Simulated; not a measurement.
Two structures of CsH were relaxed with r2SCAN in a plane-wave code, without spin polarisation or spin-orbit coupling; one or both may be hypothetical.

- Fm-3m: space group Fm-3m (No. 225), cubic; a = 6.378 Å in the conventional setting, 32.44 Å³ an atom. Around Cs lie 6 H at 3.19 Å; around H lie 6 Cs at 3.19 Å.
- CsCl type (Pm-3m): space group Pm-3m (No. 221), cubic; a = 3.813 Å in the conventional setting, 27.72 Å³ an atom. Around Cs lie 8 H at 3.30 Å; around H lie 8 Cs at 3.30 Å.

The second lies 15 meV an atom above the first.

Task: Which of the two does pressure favour?

Result: The denser one, CsCl type (Pm-3m): its volume is smaller by 32.44 − 27.72 = 4.72 Å³ an atom (14.5 %), so its enthalpy H = E + PV rises more slowly.

Task: Estimate the pressure at which their enthalpies meet, taking both as rigid.

Result: P ≈ ΔE/ΔV = 15 meV/4.72 Å³ = 3.2 meV/Å³, and 1 meV/Å³ is 0.16022 GPa: P ≈ 0.5 GPa. It is an estimate: the open phase usually compresses more, which shrinks ΔV and raises the pressure, and barriers, vibrations and other phases are left out.

Task: What does the energy difference amount to in temperature?

Result: ΔE/k_B = 15/0.08617 = 174 K, or 0.6 times k_B T at 300 K (a scale, not a transition temperature); as a molar quantity, 1.4 kJ per mole of atoms.

Timing: 10 timed runs behind this (inputs of 2 atoms) needed 2.5 to 16 s of wall time each (median 7.2 s), on 2 threads of Intel Xeon at 2.5 GHz (Skylake/Cascade Lake), where recorded. Among them: r2SCAN single point (2 runs), 4.9 to 5 s each; r2SCAN relaxation (2 runs), 9.5 to 11 s each. Each time covers all that its run computed. Some hosts were shared, and the program was a development build.
